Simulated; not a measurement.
## Structure optimisation: lutetium, hcp

The calculation used DFT, LDA (PW92), plane waves (420 eV) with PAW, scalar-relativistic. (PAW data from PBE, frozen cores regenerated.)

k-point mesh 10×10×6, Fermi-Dirac smearing 0.1 eV, no spin polarisation. Cell and atoms relax.

Starting structure:

```yaml
crystal:
  lattice:
    - [3.5030984446, 0.0, 0.0]
    - [-1.7515492223, 3.033772245, 0.0]
    - [0.0, 0.0, 5.5509]
  atoms:
    - { symbol: Lu, position: [0.3333333333, 0.6666666667, 0.25] }
    - { symbol: Lu, position: [0.6666666667, 0.3333333333, 0.75] }
hamiltonian:
  xc: lda
  pseudopotentials:
    kind: paw
    paw:
      Lu: "pseudopotentials/Lu.paw"
basis:
  ecutwfc: 420
  fft_grid_basis: typed
kpoints:
  mp_grid: { grid: [10, 10, 6], shift: [0, 0, 0] }
magnetization:
  spin_polarized: false
scf:
  occupations: { method: fermi_dirac, width: 0.1 }
relax:
  max_steps: 60
  f_tol: 0.01
  cell: {}
```

Question: What cell does the relaxation end in?

Answer: P6_3/mmc with a = 3.382 Å, c = 5.252 Å (c/a = 1.553); 26.02 Å³ per atom against 29.50 at the start (-11.8 %).

Question: How much energy does the relaxation gain?

Answer: 67.4 meV per atom.

Run time: the run behind this (2 atoms in its input) took 36 s of wall time on 2 threads (processor not recorded). The program was a development build.
